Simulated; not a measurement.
# HfZrC2: a closer look at a trial structure, part 2 of 2

The task, for HfZrC2: compute bands, density of states and charges, tighten the relaxation and test it by its phonons.

DFT PBE, scalar-relativistic, plane waves, PAW. Earlier steps stand in the parts before.

## 6. Phonon dispersion

input.yaml reads:

```yaml
crystal:
  lattice:
    - [3.3093944228, 0.0, 0.0]
    - [0.0, 3.3093944228, 0.0]
    - [0.0, 0.0, 4.68007641]
  atoms:
    - { symbol: Zr, position: [0.5, 0.5, 0.5] }
    - { symbol: Hf, position: [0.0, 0.0, 0.0] }
    - { symbol: C, position: [0.0, 0.0, 0.5] }
    - { symbol: C, position: [0.5, 0.5, 0.0] }
basis:
  ecutwfc: 420
kpoints:
  mp_grid: { grid: [14, 14, 10] }
hamiltonian:
  xc: pbe
scf:
  occupations: { method: fermi_dirac, width: 0.15 }
output:
  eigenvalues: true
phonons:
  method: dfpt
  eigenvectors: true
  qmesh: [2, 2, 2]
  temperatures: { t_max: 1000, t_step: 100 }
  qpath:
    path:
      - [[0.0, 0.0, 0.0], [0.0, 0.5, 0.0], [0.5, 0.5, 0.0], [0.0, 0.0, 0.0], [0.0, 0.0, 0.5], [0.0, 0.5, 0.5], [0.5, 0.5, 0.5], [0.0, 0.0, 0.5]]
      - [[0.0, 0.5, 0.0], [0.0, 0.5, 0.5]]
      - [[0.5, 0.5, 0.0], [0.5, 0.5, 0.5]]
    npoints: 8
```

On the command line:

```bash
dft run input.yaml --threads 1 --pin off --max-ram 2560MiB --backend cpu --events-out ev --progress --plain --runs-dir out
```

The log of the run:

```text
Warning: RAYON_NUM_THREADS=1 ignored (pool sized by the plan → 1); use --threads N
band count auto-derived: 29 (N_el = 46.0; filled up to band 23; 28 by the electrons, moments and atoms)
Engine: dft, aarch64-unknown-linux-gnu
Pseudopotentials: kind: paw
Pseudopotential: Zr, paw, valence charge 12, recommended cutoff 420 eV (normal), Zr.paw
Pseudopotential: Hf, paw, valence charge 26, recommended cutoff 420 eV (normal), Hf.paw
Pseudopotential: C, paw, valence charge 4, recommended cutoff 420 eV (normal), C.paw
Functional definition: PBE
  parameter kappa = 0.804
  parameter beta = 0.06672455060314922
  exchange = pbe_x(kappa = kappa, mu = beta*pi^2/3)
  correlation = pbe_c(beta = beta)
Crystal: 4 atoms, lattice volume = 51.257 Å³
Basis set: ecut = 420 eV, 1023 PW (Γ), exchange–correlation on 48×48×64 points (8 copies of the dense FFT grid, shifted against one another)
Bands: 29, of which v1, the nominal top of the filled ones, is band 23 counted from 1 (22 counted from 0)
Symmetry: 16 space group operations
k-points: 216 of 1960
Non-local potential: Zr, projectors of the file, l = 0: 3, l = 1: 2, l = 2: 2, l = 3: 2
Non-local potential: Hf, projectors of the file, l = 0: 3, l = 1: 2, l = 2: 2, l = 3: 3
Non-local potential: C, projectors of the file, l = 0: 2, l = 1: 2, l = 2: 1
PAW form: soft (Blöchl's): semilocal exchange-correlation on the pseudo side does not see the compensation charge
PAW one-centre angular grid: Zr, 590 points (default); XC on 64 Gauss nodes
PAW one-centre angular grid: Hf, 590 points (default); XC on 64 Gauss nodes
PAW one-centre angular grid: C, 110 points (default); XC on 64 Gauss nodes
Initial density: superposition of atomic densities (neutral atoms: chi_scale 0, normalization atom), corrected by the library's trained network
Initial wavefunctions: pseudopotential atomic-orbital guess
Functional: x = pbe(κ = 0.804, μ = 0.2195149727645171), c = pbe(β = 0.06672455060314922)
SCF iter   1: F=—  HF=-20410.648760 eV  |F-HF|=—  |Δ(HF+E_count)|=         —  Δρ=1.64e-3  dr2=3.02e-3  ethr=1.77e-3  ⟨swp⟩=3.8  Hψ=20861  notcnv=0
preconditioner: auto → Kerker (q_TF=auto, 2.680 Å⁻¹)  [metal: Δε(μ)=0.008 eV  Ē_g=17.256 eV  σ=0.150 eV  W_gap=0.01  n_scr=14 (ndim 8)  ℏωp=33.6 eV  f_vac=0.000  D(μ)=0.62/eV (n_scr^D=2)]
SCF iter   2: F=—  HF=-20410.648467 eV  |F-HF|=—  |Δ(HF+E_count)|=   2.93e-4  Δρ=8.10e-4  dr2=7.19e-4  ethr=6.56e-6  ⟨swp⟩=2.0  Hψ=9572  notcnv=0
SCF iter   3: F=—  HF=-20410.648385 eV  |F-HF|=—  |Δ(HF+E_count)|=   8.12e-5  Δρ=2.59e-4  dr2=9.04e-5  ethr=1.56e-6  ⟨swp⟩=1.9  Hψ=6757  notcnv=0
SCF iter   4: F=—  HF=-20410.648365 eV  |F-HF|=—  |Δ(HF+E_count)|=   2.09e-5  Δρ=7.49e-5  dr2=4.69e-6  ethr=1.97e-7  ⟨swp⟩=2.0  Hψ=6956  notcnv=0
SCF iter   5: F=—  HF=-20410.648368 eV  |F-HF|=—  |Δ(HF+E_count)|=   3.04e-6  Δρ=4.37e-5  dr2=9.30e-7  ethr=1.02e-8  ⟨swp⟩=2.0  Hψ=11222  notcnv=0
SCF iter   6: F=—  HF=-20410.648366 eV  |F-HF|=—  |Δ(HF+E_count)|=   1.95e-6  Δρ=1.48e-5  dr2=7.66e-8  ethr=2.02e-9  ⟨swp⟩=2.0  Hψ=11202  notcnv=0
SCF iter   7: F=—  HF=-20410.648366 eV  |F-HF|=—  |Δ(HF+E_count)|=   1.42e-8  Δρ=3.72e-6  dr2=8.03e-9  ethr=1.67e-10  ⟨swp⟩=2.0  Hψ=10997  notcnv=0
SCF iter   8: F=—  HF=-20410.648366 eV  |F-HF|=—  |Δ(HF+E_count)|=  6.11e-10  Δρ=1.13e-6  dr2=4.42e-10  ethr=1.74e-11  ⟨swp⟩=2.0  Hψ=11217  notcnv=0
SCF iter   9: F=—  HF=-20410.648366 eV  |F-HF|=—  |Δ(HF+E_count)|=  7.28e-12  Δρ=3.10e-7  dr2=5.30e-11  ethr=1.00e-12  ⟨swp⟩=2.0  Hψ=11222  notcnv=0
SCF iter  10: F=-20410.648366 eV  HF=-20410.648366 eV  |F-HF|=1.09e-11  |Δ(HF+E_count)|=    0.00e0  Δρ=1.11e-7  dr2=6.98e-12  ethr=1.00e-12  ⟨swp⟩=5.7  Hψ=26961  notcnv=0
the search or the solves at the SCF's close seem to have found levels that the self-consistency loop had missed (the run counts 2). By its estimate they hold under 1e-12 electrons; where the run keeps them, the occupations were computed again with them
SCF 1 converged in 10 iterations: F = -20410.648366 eV  dr2 = 6.98e-12
Initial density: read from a saved state, or passed on in memory by an earlier SCF of this step, an earlier step, the calling program or the single point that the run made first
iter 1 solved again at ethr=1.72e-8 eV; its pass at ethr=3.10e-3 eV (dr2=7.91e-6 eV) is discarded
SCF iter   1: F=—  HF=-20410.648364 eV  |F-HF|=—  |Δ(HF+E_count)|=         —  Δρ=4.16e-7  dr2=7.89e-11  ethr=1.72e-8  ⟨swp⟩=3.6  Hψ=39827  notcnv=0
eigensolver tolerance schedule: the retry pair's looser diagonalisation over-reported the residual by 100242.38 of it (diagonalisation noise at 1.25 of the residual, at the tolerance the schedule requests for it); recorded, not acted on — ethr = c·dr2/N_el stays at c = 1.0e-1
preconditioner: auto → Kerker (q_TF=auto, 2.680 Å⁻¹)  [metal: Δε(μ)=0.009 eV  Ē_g=17.245 eV  σ=0.150 eV  W_gap=0.01  n_scr=14 (ndim 8)  ℏωp=33.6 eV  f_vac=0.000  D(μ)=0.62/eV (n_scr^D=2)]
SCF iter   2: F=—  HF=-20410.648366 eV  |F-HF|=—  |Δ(HF+E_count)|=   1.75e-6  Δρ=2.77e-7  dr2=4.83e-11  ethr=1.00e-12  ⟨swp⟩=3.6  Hψ=15842  notcnv=0
SCF iter   3: F=—  HF=-20410.648366 eV  |F-HF|=—  |Δ(HF+E_count)|=  3.64e-12  Δρ=1.53e-7  dr2=1.29e-11  ethr=1.00e-12  ⟨swp⟩=1.0  Hψ=6264  notcnv=0
SCF iter   4: F=-20410.648366 eV  HF=-20410.648366 eV  |F-HF|=0.00e0  |Δ(HF+E_count)|=  7.28e-12  Δρ=6.55e-8  dr2=2.09e-12  ethr=1.00e-12  ⟨swp⟩=2.1  Hψ=12325  notcnv=0
SCF 2 converged in 4 iterations: F = -20410.648366 eV  dr2 = 2.09e-12
phonons: the bands overlap, so this run is a metal and interpolates without the dipole-dipole term. If the crystal is really an insulator or semiconductor, its LO-TO splitting is missing
NSCF: frozen V_eff on 216 k-points
NSCF: frozen V_eff on 384 k-points
DFPT response loops at q = (0, 0, 0) (fractional): preconditioner auto → Kerker (q_TF=auto, 2.680 Å⁻¹) (partly filled bands, converged f_vac=0.000); β = 1.00, the filter's whole step (`scf.mixing.beta` (0.50) is not read by the response loops under this deck's `scf.mixing.preconditioner`; to damp them name `kerker` or `kerker_dos`, under which they read `scf.mixing.beta`, and type it under 1.00, their step now; both keys bind the ground state too); Broyden in place of MSR1
NSCF: frozen V_eff on 768 k-points
DFPT response loops at q = (0, 0, -0.5) (fractional): mixed as the last ones told, above
NSCF: frozen V_eff on 768 k-points
DFPT response loops at q = (0, -0.5, 0) (fractional): mixed as the last ones told, above
NSCF: frozen V_eff on 768 k-points
DFPT response loops at q = (0, -0.5, -0.5) (fractional): mixed as the last ones told, above
NSCF: frozen V_eff on 768 k-points
DFPT response loops at q = (-0.5, -0.5, 0) (fractional): mixed as the last ones told, above
```

It took 44 min on 1 thread of Arm Neoverse V1, shared host.

The run hit its time limit, so its numbers aren't used.

## 7. Zone-centre modes

input.yaml: that of step 6 with these lines changed.

```diff
@@ -23,9 +23 @@
   eigenvectors: true
-  qmesh: [2, 2, 2]
-  temperatures: { t_max: 1000, t_step: 100 }
-  qpath:
-    path:
-      - [[0.0, 0.0, 0.0], [0.0, 0.5, 0.0], [0.5, 0.5, 0.0], [0.0, 0.0, 0.0], [0.0, 0.0, 0.5], [0.0, 0.5, 0.5], [0.5, 0.5, 0.5], [0.0, 0.0, 0.5]]
-      - [[0.0, 0.5, 0.0], [0.0, 0.5, 0.5]]
-      - [[0.5, 0.5, 0.0], [0.5, 0.5, 0.5]]
-    npoints: 8
```

On the command line:

```bash
dft run input.yaml --threads 1 --pin off --max-ram 2560MiB --backend cpu --events-out ev --progress --plain --runs-dir out
```

The log of the run:

```text
Warning: RAYON_NUM_THREADS=1 ignored (pool sized by the plan → 1); use --threads N
band count auto-derived: 29 (N_el = 46.0; filled up to band 23; 28 by the electrons, moments and atoms)
zone centre: on kpoints.mp_grid the ground state, and the responses unless they are solved on pairs of k-points, stand on 384 of the mesh's 1960 k-points, reduced under 8 symmetry operations, with k and −k counted as one. Each operation leaves every solved displacement unchanged or reverses it
Engine: dft, aarch64-unknown-linux-gnu
Pseudopotentials: kind: paw
Pseudopotential: Zr, paw, valence charge 12, recommended cutoff 420 eV (normal), Zr.paw
Pseudopotential: Hf, paw, valence charge 26, recommended cutoff 420 eV (normal), Hf.paw
Pseudopotential: C, paw, valence charge 4, recommended cutoff 420 eV (normal), C.paw
Functional definition: PBE
  parameter kappa = 0.804
  parameter beta = 0.06672455060314922
  exchange = pbe_x(kappa = kappa, mu = beta*pi^2/3)
  correlation = pbe_c(beta = beta)
Crystal: 4 atoms, lattice volume = 51.257 Å³
Basis set: ecut = 420 eV, 1023 PW (Γ), exchange–correlation on 48×48×64 points (8 copies of the dense FFT grid, shifted against one another)
Bands: 29, of which v1, the nominal top of the filled ones, is band 23 counted from 1 (22 counted from 0)
Symmetry: 16 space group operations
k-points: 384 of 1960 (irreducible under 8 space group operations)
Non-local potential: Zr, projectors of the file, l = 0: 3, l = 1: 2, l = 2: 2, l = 3: 2
Non-local potential: Hf, projectors of the file, l = 0: 3, l = 1: 2, l = 2: 2, l = 3: 3
Non-local potential: C, projectors of the file, l = 0: 2, l = 1: 2, l = 2: 1
PAW form: soft (Blöchl's): semilocal exchange-correlation on the pseudo side does not see the compensation charge
PAW one-centre angular grid: Zr, 590 points (default); XC on 64 Gauss nodes
PAW one-centre angular grid: Hf, 590 points (default); XC on 64 Gauss nodes
PAW one-centre angular grid: C, 110 points (default); XC on 64 Gauss nodes
Initial density: superposition of atomic densities (neutral atoms: chi_scale 0, normalization atom), corrected by the library's trained network
Initial wavefunctions: pseudopotential atomic-orbital guess
Functional: x = pbe(κ = 0.804, μ = 0.2195149727645171), c = pbe(β = 0.06672455060314922)
SCF iter   1: F=—  HF=-20410.648758 eV  |F-HF|=—  |Δ(HF+E_count)|=         —  Δρ=1.64e-3  dr2=3.02e-3  ethr=1.77e-3  ⟨swp⟩=3.8  Hψ=37061  notcnv=0
preconditioner: auto → Kerker (q_TF=auto, 2.680 Å⁻¹)  [metal: Δε(μ)=0.008 eV  Ē_g=17.256 eV  σ=0.150 eV  W_gap=0.01  n_scr=14 (ndim 8)  ℏωp=33.6 eV  f_vac=0.000  D(μ)=0.62/eV (n_scr^D=2)]
SCF iter   2: F=—  HF=-20410.648468 eV  |F-HF|=—  |Δ(HF+E_count)|=   2.90e-4  Δρ=8.10e-4  dr2=7.19e-4  ethr=6.57e-6  ⟨swp⟩=2.0  Hψ=17060  notcnv=0
SCF iter   3: F=—  HF=-20410.648387 eV  |F-HF|=—  |Δ(HF+E_count)|=   8.08e-5  Δρ=2.60e-4  dr2=9.06e-5  ethr=1.56e-6  ⟨swp⟩=2.0  Hψ=12001  notcnv=0
SCF iter   4: F=—  HF=-20410.648367 eV  |F-HF|=—  |Δ(HF+E_count)|=   2.04e-5  Δρ=7.48e-5  dr2=4.72e-6  ethr=1.97e-7  ⟨swp⟩=2.0  Hψ=12384  notcnv=0
SCF iter   5: F=—  HF=-20410.648367 eV  |F-HF|=—  |Δ(HF+E_count)|=   7.60e-7  Δρ=4.67e-5  dr2=1.06e-6  ethr=1.03e-8  ⟨swp⟩=2.0  Hψ=19946  notcnv=0
SCF iter   6: F=—  HF=-20410.648366 eV  |F-HF|=—  |Δ(HF+E_count)|=   1.86e-6  Δρ=1.51e-5  dr2=7.90e-8  ethr=2.30e-9  ⟨swp⟩=2.0  Hψ=19922  notcnv=0
SCF iter   7: F=—  HF=-20410.648366 eV  |F-HF|=—  |Δ(HF+E_count)|=   1.66e-8  Δρ=3.71e-6  dr2=8.35e-9  ethr=1.72e-10  ⟨swp⟩=2.1  Hψ=19709  notcnv=0
SCF iter   8: F=—  HF=-20410.648366 eV  |F-HF|=—  |Δ(HF+E_count)|=  9.57e-10  Δρ=1.28e-6  dr2=6.35e-10  ethr=1.82e-11  ⟨swp⟩=2.0  Hψ=19938  notcnv=0
SCF iter   9: F=—  HF=-20410.648366 eV  |F-HF|=—  |Δ(HF+E_count)|=  3.64e-11  Δρ=3.92e-7  dr2=9.14e-11  ethr=1.38e-12  ⟨swp⟩=2.0  Hψ=19961  notcnv=0
SCF iter  10: F=—  HF=-20410.648366 eV  |F-HF|=—  |Δ(HF+E_count)|=  3.64e-12  Δρ=1.15e-7  dr2=6.56e-12  ethr=1.00e-12  ⟨swp⟩=4.8  Hψ=50944  notcnv=0
SCF iter  11: F=-20410.648366 eV  HF=-20410.648366 eV  |F-HF|=0.00e0  |Δ(HF+E_count)|=  7.28e-12  Δρ=3.84e-8  dr2=7.68e-13  ethr=1.00e-12  ⟨swp⟩=5.0  Hψ=43951  notcnv=0
the search or the solves at the SCF's close seem to have found levels that the self-consistency loop had missed (the run counts 4). By its estimate they hold under 1e-12 electrons; where the run keeps them, the occupations were computed again with them
SCF 1 converged in 11 iterations: F = -20410.648366 eV  dr2 = 7.68e-13
DFPT response loops at Γ: preconditioner auto → Kerker (q_TF=auto, 2.680 Å⁻¹) (partly filled bands, converged f_vac=0.000); β = 1.00, the filter's whole step (`scf.mixing.beta` (0.50) is not read by the response loops under this deck's `scf.mixing.preconditioner`; to damp them name `kerker` or `kerker_dos`, under which they read `scf.mixing.beta`, and type it under 1.00, their step now; both keys bind the ground state too); Broyden in place of MSR1
the response loops of the zone centre start from zero, take more passes and end by a threshold: the memory limit or budget leaves too little room for the subspace of the ground state's own states beside the solves, or none could be made (phonons.method)
SCF converged after 11 iterations
Free energy (F): -20410.648366 eV
Harris-Foulkes:  -20410.648366 eV  (|F-HF|=0.00e0)
Internal energy: -20410.600924 eV  (E = F + TS)
E sigma→0 (E₀):  -20410.624645 eV
Entropy (-TS):   -0.047442 eV (-11.860 meV/atom)
Fermi energy:    17.401316 eV
--- Per-component energies (eV) ---
  E_band       = 20.977327
  E_kinetic    = 933.485186
  E_local      = -6298.349718  (includes V_loc(G=0)·N_el)
  E_nonlocal   = -1112.733308
  E_hartree    = 2873.365708
  E_xc         = -560.219181
  E_vxc        = -579.556539  (∫ρ·V_xc dr)
  E_paw        = -10078.444982  (= ΣΔE_a)
  E_vpaw       = 1331.400232  (= ΣTr[D̂ρ^β])
  E_aug_tail   = 0.000038  (compensation charges beyond the density's cutoff)
  E_ewald      = -6167.704666
  E_smearing   = -0.047442  (= −TS)
  E_closure    = 0.000000  (closes the sum)
  Σ components = -20410.648366   (vs F -20410.648366, Δ=0.00e0)
--- Band table (eV; the first three rows and the last of 384) ---
  k-point 0: bands = ["-43.7356", "-30.6301", "-12.5195", "-12.3341", "-12.3341", "-8.7653", "-8.5468", "-8.5468", "5.5796", "6.2996", "6.3021", "6.3021", "6.3092", "6.3312", "6.3355", "6.3355", "7.1293", "15.0524", "15.6271", "17.3791", "17.3791", "18.3755", "18.3755", "18.3784", "18.6130", "18.6130", "18.6279", "20.4214", "20.4534"]
  k-point 1: bands = ["-43.7356", "-30.6301", "-12.5183", "-12.3338", "-12.3338", "-8.7717", "-8.5473", "-8.5473", "5.6571", "6.2995", "6.3021", "6.3021", "6.3051", "6.3312", "6.3356", "6.3356", "7.1637", "14.8774", "15.6787", "17.3407", "17.3407", "17.6512", "17.9385", "17.9385", "18.5138", "19.1654", "19.1654", "20.4549", "21.1479"]
  k-point 2: bands = ["-43.7356", "-30.6302", "-12.5153", "-12.3329", "-12.3329", "-8.7885", "-8.5485", "-8.5485", "5.8743", "6.2992", "6.2999", "6.3021", "6.3021", "6.3311", "6.3359", "6.3359", "7.2437", "14.4581", "15.8319", "16.4698", "17.2397", "17.2397", "17.5276", "17.5276", "18.2050", "19.9139", "19.9139", "20.5521", "22.1004"]
  k-point 383: bands = ["-43.7110", "-30.5582", "-12.6085", "-12.6085", "-12.4442", "-8.9378", "-8.9378", "-8.7293", "6.2704", "6.3058", "6.3082", "6.3082", "6.3269", "6.3321", "6.3321", "7.8521", "7.8803", "14.4205", "14.6773", "14.6773", "14.7535", "15.0573", "15.0573", "20.7173", "20.7173", "20.9872", "20.9872", "23.1202", "24.0093"]
--- Phonons (Γ-DFPT): 8 representative perturbations + reference, on 384 of 1960 k-points (Σ response iterations 57) ---
  k mesh reduced under 8 symmetry operations, with k and −k counted as one. Each operation leaves every solved displacement unchanged or reverses it
  ASR residual: 1.516e-4 → 0.000e0 eV/Å²; symmetrization residual: 4.401e-6 eV/Å²
  ASR residual per site (eV/Å²): 1.52e-4 1.27e-4 7.32e-5 1.90e-5
  Γ frequencies (cm⁻¹): 0.00 0.00 0.00 179.20 179.20 226.69 422.78 422.78 424.61 474.48 474.48 552.33
  non-analytic LO–TO correction: not included (Born effective charges unavailable; polar crystals: no LO–TO splitting at Γ)
```

It took 13 min on 1 thread of Arm Neoverse V1, shared host; peak memory 1.8 GiB.

Optical levels at the zone centre, without the three acoustic modes (i: imaginary):

```csv
cm⁻¹,modes
179,2
227,1
423,2
425,1
474,2
552,1
```

Displacements in the lowest optical mode (179 cm⁻¹), eigenvector over the root of the mass, scaled so that the longest move is 1. It is one member of a degenerate level, so its direction within the level is arbitrary.

```csv
atom,x,y,z
Zr1,1.00,0.00,0.00
Hf2,-0.55,0.00,0.00
C3,0.39,0.00,0.00
C4,0.23,0.00,0.00
```

Displacements in the highest mode (552 cm⁻¹), eigenvector over the root of the mass, scaled so that the longest move is 1.

```csv
atom,x,y,z
Zr1,0.00,0.00,0.00
Hf2,0.00,0.00,0.01
C3,0.00,0.00,0.84
C4,0.00,0.00,-1.00
```

## 8. Summary of results

What follows sums up all 2 parts.

| quantity | value |
| --- | --- |
| gap | none (metal) |
| states at the Fermi level | 0.58 per eV per cell |
| Bader charges | Zr +1.90, Hf +1.95, C -1.94 to -1.91 e |
| optical modes at Γ | 179 to 552 cm⁻¹ |

**Reading.** There is no gap at this level. Of the projected weight within 0.25 eV of the Fermi level, the largest part is C 2p (65 %) and Zr 4d (17 %). Bader charges reach 2.0 e, so charge transfer in this metal is strong. All optical modes at Γ are real, so no distortion that keeps the cell lowers the energy to second order; that says nothing of other wave vectors. Spin-orbit coupling is left out, which matters for the bands of Hf. For a metal these values are sensitive to the k mesh.
